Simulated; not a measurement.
## MgTl

```
Mg Tl
1.0
     3.63780    0.00000    0.00000
     0.00000    3.63780    0.00000
     0.00000    0.00000    3.63780
Mg Tl
1 1
Direct
  0.00000 0.00000 0.00000
  0.50000 0.50000 0.50000
```

Atom numbers follow the list: Mg1, Tl2.

Structure from Materials Project entry mp-11498 (possibly hypothetical), not relaxed further.

No spin–orbit coupling, which matters for the heavy atoms here.

Methods: DFT, PBE, all-electron LAPW, scalar-relativistic; DFT, PBE, PAW with the program's default frozen-core files, scalar-relativistic.

For LAPW: a Γ-centred 11×11×11 k mesh, Fermi–Dirac smearing of 0.08 eV, basis error target 1 meV/atom, no spin polarisation. PAW takes a cutoff of 420 eV at this cell. The runs share mesh, smearing and spin set-up. Values come from LAPW unless marked.

```
Pressure at this cell                                                                                                  : 1.75 GPa
Band gap                                                                                                               : none: with an odd electron count and no spin polarisation the bands can't all be full, a metal in this set-up (spin order or a larger cell could open a gap)
Density of states at the Fermi level (0.2 eV bin)                                                                      : 0.65 states/eV per cell
Löwdin charges (with 0.12 e of the cell spilling out of the atomic basis, so their sizes and signs hang on that basis) : Mg1 1.42, Tl2 -1.30 e
Bader charges (from the PAW run)                                                                                       : Mg1 +1.26, Tl2 -1.26 e
Volume per atom                                                                                                        : 162.4 bohr³
```

Run times: of two timed runs behind this (inputs of 2 atoms), the shorter needed 22 s of wall time and the longer 23 s, on one thread (processor not recorded). Launch command: `dft run input.yaml --threads 1 --pin off --max-ram 2048MiB --backend cpu --events-out ev --progress --plain --runs-dir out`. The program was a development build.
